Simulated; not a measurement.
Run this with the DFT code, driven from Python and show what comes out.

`scf.py`
```python
"""SCF run for Cr3GaN."""

from collections import Counter
import json
import sys
import warnings

import dft as az
import numpy as np

warnings.simplefilter("ignore", az.DeckWarning)

lattice = az.Lattice.of(
    (3.829202, 0.0, 0.0),
    (0.0, 3.829202, 0.0),
    (0.0, 0.0, 3.829202),
)
sites = [
    ("Cr", (0.5, 0.0, 0.5)),
    ("Cr", (0.0, 0.5, 0.5)),
    ("Cr", (0.5, 0.5, 0.0)),
    ("Ga", (0.0, 0.0, 0.0)),
    ("N", (0.5, 0.5, 0.5)),
]
crystal = az.Crystal(lattice=lattice)
for symbol, position in sites:
    crystal = crystal.atom(symbol, position)
crystal = crystal.moments(Cr=3.9)

# functional, basis and sampling
model = (
    crystal.calculation()
    .functional("pbe")
    .basis(16 * az.Ha)
    .accuracy("medium")
    .kpoints(4, 4, 4)
    .occupations("tetrahedron")
    .spin("collinear")
    .scf(extra_bands=12)
    .band_table()
    .potential()
)
try:
    done = model.run()
except az.NonConvergedError as error:
    sys.exit(f"no convergence: {error}")
except az.RefusalError as error:
    sys.exit(f"input refused: {error}")
report = done.report

print(f"free energy      {report['free_energy_ev']:.5f} eV")
print(f"per atom         {report['free_energy_ev'] / len(done.lattice.sites):.5f} eV")
print(f"SCF iterations   {report['n_iterations']}  (converged: {report['converged']})")

print("band  energy (eV)  occupation, at k =", report["kpoints_frac"][0])
for band, (e, occ) in enumerate(zip(report["eigenvalues_ev"][0], report["occupations"][0]), start=1):
    print(f"{band:4d} {e:12.4f} {occ:9.4f}")

print(f"net moment {report['magnetization_mub']:.3f} muB, absolute {report['absolute_magnetization_mub']:.3f} muB")
for index, (site, m) in enumerate(zip(done.lattice.sites, report["site_moments_mub"])):
    print(f"  {index:2d} {site.symbol:2s} {m:7.3f}")

v = done.potential()
line = v.v_es_ev.mean(axis=(0, 1))
print("planar mean of the electrostatic potential along the third grid axis (eV):")
print(np.round(line[:: max(len(line) // 12, 1)], 3))

told = Counter((n["data"]["severity"], n["data"]["kind"]) for n in done.notices if n["event"] == "notice")
for (severity, kind), count in sorted(told.items()):
    print(f"{severity:8s} {kind} x{count}")

keep = ["free_energy_ev", "energy_sigma0_ev", "fermi_energy_ev", "n_iterations", "converged", "magnetization_mub", "n_kpoints"]
with open("cr3gan.json", "w") as handle:
    json.dump({key: report[key] for key in keep}, handle, indent=1)
```

Output of `python scf.py`:
```text
RunWarning: the starting moments were not kept: 2 of 3 ended reversed and 1 kept their direction, counting a site from 0.1 of the cell's largest site moment. The largest reversed, site 2 (counted [...]
free energy      -14301.60293 eV
per atom         -2860.32059 eV
SCF iterations   14  (converged: True)
band  energy (eV)  occupation, at k = [0.0, 0.0, 0.0]
   1     -55.4359    1.0000
   2     -54.3623    1.0000
   3     -54.2971    1.0000
   4     -26.8504    1.0000
   5     -26.8504    1.0000
   6     -26.8379    1.0000
   7     -26.0052    1.0000
   8     -26.0052    1.0000
   9     -25.6232    1.0000
  10     -25.6232    1.0000
  11     -25.5747    1.0000
  12     -25.5398    1.0000
  13      -0.5884    1.0000
  14       2.2538    1.0000
  15       2.2546    1.0000
  16       2.2674    1.0000
  17       2.2798    1.0000
  18       2.2798    1.0000
  19       7.8459    1.0000
  20      12.1867    1.0000
  21      12.1867    1.0000
  22      12.2092    1.0000
  23      14.0811    1.0000
  24      14.0899    1.0000
  25      14.0899    1.0000
  26      14.1929    1.0000
  27      14.5708    1.0000
  28      16.5863    1.0000
  29      17.2647    0.2435
  30      17.4505   -0.0113
  31      17.4505   -0.0113
  32      17.7327    0.0000
  33      18.7490    0.0000
  34      18.7942    0.0000
  35      18.7942    0.0000
  36      18.8457    0.0000
  37      18.8457    0.0000
  38      18.9462    0.0000
  39      19.0251    0.0000
  40      20.7160    0.0000
  41      24.7943    0.0000
  42      24.8994    0.0000
net moment -0.504 muB, absolute 3.150 muB
   0 Cr  -0.700
   1 Cr   0.987
   2 Cr  -0.700
   3 Ga   0.006
   4 N    0.010
planar mean of the electrostatic potential along the third grid axis (eV):
[ 6.176  7.237 10.28  13.622 12.363  6.094  0.295 -1.016  2.787  9.566
 13.845 12.145  8.544  6.437]
audit    band_cg_iterations x5
audit    look_outside_group x3
audit    preconditioner_resolved x5
audit    spin_hold_released x1
doubt    band_table_not_solved_further x1
doubt    stability_check_not_made x1
warning  seeded_moment_not_kept x1
```
(Warnings from the package without file and line, shortened.)

It writes `cr3gan.json`:
```json
{
 "free_energy_ev": -14301.6029260041,
 "energy_sigma0_ev": -14301.6029260041,
 "fermi_energy_ev": 16.898943349217618,
 "n_iterations": 14,
 "converged": true,
 "magnetization_mub": -0.5037878755624945,
 "n_kpoints": 18
}
```

Notes:
- The settings weren't tested for convergence.
- The SCF didn't keep the moments it started from (some shrank, vanished or turned); what is printed is the state reached.
- The levels shown are those of the first spin channel.
- For a metal this k-point mesh is coarse: on a finer one energies can move by several to tens of meV an atom and pressures by half a GPa or more, differences at one mesh by less.
- The structure comes from a database of computed cells and needn't be a stable or known phase.
- Levels are Kohn-Sham eigenvalues on this mesh, without spin-orbit coupling.
- The script silences the warnings on its input, which a real study should read.
- Cost: about 80 core-seconds.

(Lines on the test bed's own set-up are left out of the output.)
